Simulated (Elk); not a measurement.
# Where the states of PtSe₂ lie

```cif
data_structure
_symmetry_space_group_name_H-M 'P-3m1'
_symmetry_Int_Tables_number 164
_cell_length_a 3.7173
_cell_length_b 3.7173
_cell_length_c 5.8201
_cell_angle_alpha 90.000
_cell_angle_beta 90.000
_cell_angle_gamma 120.000
_cell_volume 69.65
loop_
_atom_site_label
_atom_site_type_symbol
_atom_site_symmetry_multiplicity
_atom_site_Wyckoff_symbol
_atom_site_fract_x
_atom_site_fract_y
_atom_site_fract_z
_atom_site_occupancy
Pt1 Pt 1 a 0.00000 0.00000 0.00000 1
Se1 Se 2 d 0.66667 0.33333 0.77461 1
```

The runs use the primitive cell with vectors (3.717, 0.000, 0.000), (-1.859, 3.219, 0.000), (0.000, 0.000, 5.820) Å, to which the k mesh refers.

Structure from Materials Project entry mp-1115 (possibly hypothetical), not relaxed further.

No spin–orbit coupling, which matters for the heavy atoms here.

All numbers below come from DFT, PBE, all-electron APW+lo, Dirac cores, scalar-relativistic bands in Elk 11.2.3 with local patches.

Sampling and basis: a Γ-centred 9×9×5 k mesh, Fermi–Dirac smearing of 0.0272 eV, R·Kmax = 8 on the mean sphere radius, lmax = 10, no spin polarisation; no run of a second program bears this one out, and levels, gaps and moments can depend on Elk's basis and start.

(1) Which of the resolved shells contributes most in the top eV of the valence band?

(2) Where is the centre of the filled Pt d states between -15 eV and the top of the filled states?

(3) Tabulate the density of states.

Results:

(1) Se p, with 41 % of all states there; Pt d follows with 18 %.

(2) -3.83 eV from the valence-band top.

(3) States per eV and cell, averaged over 0.6 eV, from -7.3 to 5.8 eV, with energies (bin centres) from the valence-band top; empty bins are left out. The partial columns, the largest 4 alone, are parts inside the muffin-tin spheres by angular momentum, or the part between the spheres (interstitial), summed over atoms of an element.
```csv
E (eV),total,interstitial,Pt d,Se p,Pt s
-7.2,0.02,0.01,0.00,0.00,0.00
-6.6,0.96,0.46,0.16,0.21,0.11
-6.0,2.56,1.07,0.75,0.52,0.15
-5.4,4.88,1.69,2.05,0.93,0.07
-4.8,2.34,0.88,0.83,0.46,0.07
-4.3,3.73,1.27,1.65,0.65,0.03
-3.7,2.54,0.68,1.46,0.30,0.02
-3.1,2.75,0.64,1.71,0.25,0.08
-2.5,2.91,0.83,1.43,0.45,0.08
-1.9,2.79,0.98,0.91,0.75,0.01
-1.4,3.06,1.10,0.84,0.96,0.01
-0.8,1.91,0.68,0.38,0.74,0.00
-0.2,0.68,0.25,0.09,0.31,0.00
0.4,0.12,0.04,0.04,0.03,0.00
0.9,1.72,0.60,0.58,0.44,0.00
1.5,3.19,1.04,1.02,1.00,0.01
2.1,1.87,0.57,0.58,0.67,0.00
2.7,0.04,0.01,0.01,0.01,0.00
3.8,0.02,0.01,0.00,0.00,0.00
4.4,0.65,0.35,0.03,0.08,0.12
5.0,1.56,0.83,0.05,0.21,0.30
5.6,1.44,0.78,0.04,0.19,0.23
```

Run time: the Elk run behind this (3 atoms in its input) took 3.6 min (wall time) on one thread of Arm Neoverse V1. Launch command: `OMP_NUM_THREADS=1 elk`. The host was shared, so the time is rough.
